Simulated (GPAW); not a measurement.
Pt:

```xyz
2
Lattice="2.7607 0.0000 0.0000 -1.3803 2.3908 0.0000 0.0000 0.0000 4.7921" Properties=species:S:1:pos:R:3 pbc="T T T"
Pt    0.0000    1.5939    1.1980
Pt    1.3803    0.7969    3.5941
```

This isn't the form of Pt at room conditions, which is fcc.

- Program: GPAW 26.7.0
- Task: relaxation of cell and atoms
- Functional: PBEsol
- Dispersion: D3(BJ)+ATM
- Potentials or basis: PAW data sets generated in the run's folder for this functional
- Cutoff: 600 eV
- Basis: pw
- k mesh: 8 × 8 × 4
- Occupations: fermi-dirac, width 0.05 eV
- Spin: no spin polarisation

At the start: pressure -15.8 GPa; volume 15.81 Å³/atom.

How do energy, volume and symmetry change on relaxing?

Over 7 steps the energy falls by 55.6 meV/atom and the volume is 14.83 Å³/atom (-6.2 %); space group P6_3/mmc (No. 194, to 0.05 Å).

The path:
| step | energy change (eV) | largest force (eV/Å) | pressure (GPa) | volume (Å³) |
| --- | --- | --- | --- | --- |
| 1 | 0.0000 | 0.0000 | -15.81 | 31.63 |
| 2 | -0.0800 | 0.0000 | -8.08 | 30.59 |
| 3 | -0.1064 | 0.0000 | 1.26 | 29.57 |
| 4 | -0.1081 | 0.0000 | 0.39 | 29.65 |
| 5 | -0.1110 | 0.0000 | -0.55 | 29.72 |
| 6 | -0.1112 | 0.0000 | -0.22 | 29.68 |
| 7 | -0.1112 | 0.0000 | -0.03 | 29.66 |

Final structure:
```cif
data_structure
_symmetry_space_group_name_H-M 'P 1'
_symmetry_Int_Tables_number 1
_cell_length_a 2.7252
_cell_length_b 2.7252
_cell_length_c 4.6110
_cell_angle_alpha 90.000
_cell_angle_beta 90.000
_cell_angle_gamma 120.000
_cell_volume 29.66
loop_
_atom_site_label
_atom_site_type_symbol
_atom_site_fract_x
_atom_site_fract_y
_atom_site_fract_z
_atom_site_occupancy
Pt1 Pt 0.33333 0.66667 0.25000 1
Pt2 Pt 0.66667 0.33333 0.75000 1
```

Caveat: the real-space grid changes only in steps as the cell moves; pairwise dispersion overbinds metals, which lowers pressure and volume.

The GPAW run behind this (2 atoms in its input) took 1.9 min (wall time) on one thread of Arm Neoverse V1. The host was shared with other jobs, which can slow a run.
